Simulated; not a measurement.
**Relaxing ZrGeSe**

Computed with an electronic-structure code, DFT PBE, scalar-relativistic, plane waves, PAW.

The start is a database structure of ZrGeSe, space group P4/nmm (No. 129).

The final relaxation ran on this input, with the default PAW datasets:

```yaml
crystal:
  lattice:
    - [3.706, 0.0, 0.0]
    - [0.0, 3.706, 0.0]
    - [0.0, 0.0, 8.271]
  atoms:
    - { symbol: Zr, position: [0.0, 0.5, 0.263] }
    - { symbol: Zr, position: [0.5, 0.0, 0.737] }
    - { symbol: Ge, position: [0.0, 0.0, 0.0] }
    - { symbol: Ge, position: [0.5, 0.5, 0.0] }
    - { symbol: Se, position: [0.0, 0.5, 0.62] }
    - { symbol: Se, position: [0.5, 0.0, 0.38] }
basis:
  ecutwfc: 420
kpoints:
  mp_grid: { grid: [10, 10, 6] }
hamiltonian:
  xc: pbe
scf:
  occupations: { method: gaussian, width: 0.1 }
output:
  forces: true
  stress: true
  eigenvalues: true
  write_density: true
  write_potential: true
  elf: true
  volumetric_format: npy
relax:
  adjacent_minimum: "off"
  f_tol: 0.01
  max_steps: 80
  cell: { stress_tol: 0.05 }
```

Launched as:

```bash
dft run input.yaml --threads 1 --pin off --max-ram 2560MiB --backend cpu --events-out ev --progress --plain --runs-dir out
```

It took 5.9 min on 1 thread of AMD EPYC (Zen 3), with other jobs on the host, peak memory 0.69 GiB.

End of the output:

```
SCF converged after 8 iterations
Free energy (F): -27902.093686 eV
Harris-Foulkes:  -27902.093686 eV  (|F-HF|=3.64e-12)
Internal energy: -27902.086941 eV  (E = F + TS)
E sigma→0 (E₀):  -27902.090314 eV
Entropy (-TS):   -0.006745 eV (-1.124 meV/atom)
Fermi energy:    13.699845 eV
--- Per-component energies (eV) ---
  E_band       = -998.263568
  E_kinetic    = 1129.524742
  E_local      = -9764.913895  (includes V_loc(G=0)·N_el)
  E_nonlocal   = -196.405777
  E_hartree    = 4447.092426
  E_xc         = -687.100696
  E_vxc        = -713.390896  (∫ρ·V_xc dr)
  E_paw        = -13769.576841  (= ΣΔE_a)
  E_vpaw       = -347.261977  (= ΣTr[D̂ρ^β])
  E_aug_tail   = -0.000624  (compensation charges beyond the density's cutoff)
  E_ewald      = -9060.706276
  E_smearing   = -0.006745  (= −TS)
  E_closure    =  0.000000  (closes the sum)
  Σ components = -27902.093686   (vs F -27902.093686, Δ=0.00e0)
--- Forces (eV/Å), atoms counted from 1 ---
  atom   1  Zr     0.00000000     0.00000000    -0.00119970
  atom   2  Zr     0.00000000     0.00000000     0.00119970
  atom   3  Ge     0.00000000     0.00000000     0.00000000
  atom   4  Ge     0.00000000     0.00000000     0.00000000
  atom   5  Se     0.00000000     0.00000000     0.00105249
  atom   6  Se     0.00000000     0.00000000    -0.00105249
  max |Σ_I F_I| component: 2.17e-19 eV/Å
--- Stress (GPa, compression-positive) ---
       -0.015369       0.000000       0.000000
        0.000000      -0.015369       0.000000
        0.000000       0.000000       0.003392
  P = ⅓ Tr σ = -0.0091 GPa (-0.091 kbar)
--- Relaxed structure (5 steps of the walk, 4 accepted, 1 SCFs on fresh bases) ---
  F+E_penalty+E_count = -27902.09368644 eV   max|allowed force component| = 1.200e-3 eV/Å   (the final SCF, on the basis selected at the relaxed cell)
  cell:  # Å, volume = 116.7532 Å³
    - [3.730374, 0.000000, 0.000000]
    - [0.000000, 3.730374, 0.000000]
    - [0.000000, 0.000000, 8.390037]
  atoms:
    - { symbol: Zr, position: [0.000000, 0.5, 0.261839] }
    - { symbol: Zr, position: [0.5, 0.000000, 0.738161] }
    - { symbol: Ge, position: [0.000000, 0.000000, 0.000000] }
    - { symbol: Ge, position: [0.5, 0.5, 0.000000] }
    - { symbol: Se, position: [0.000000, 0.5, 0.621462] }
    - { symbol: Se, position: [0.5, 0.0, 0.378538] }
```

Absolute energies hang on the potentials; compare differences alone.

The result has space group P4/nmm (No. 129). Zr has 4 Se at 2.81 Å, 4 Ge at 2.88 Å and 1 Se at 3.02 Å; around Ge lie 4 Ge at 2.64 Å and 4 Zr at 2.88 Å; Se has 4 Zr at 2.81 Å, 1 Zr at 3.02 Å and 4 Se at 3.33 Å (next Ge at 3.68 Å).

Against the elements it lies at -1.05 eV/atom. The zero of energy is the elements' standard structures at the same level; no fitted shifts are applied.

The k mesh leaves about 4 meV/atom of noise in metals.

Symmetry constrained the relaxation, so the result can be a saddle point.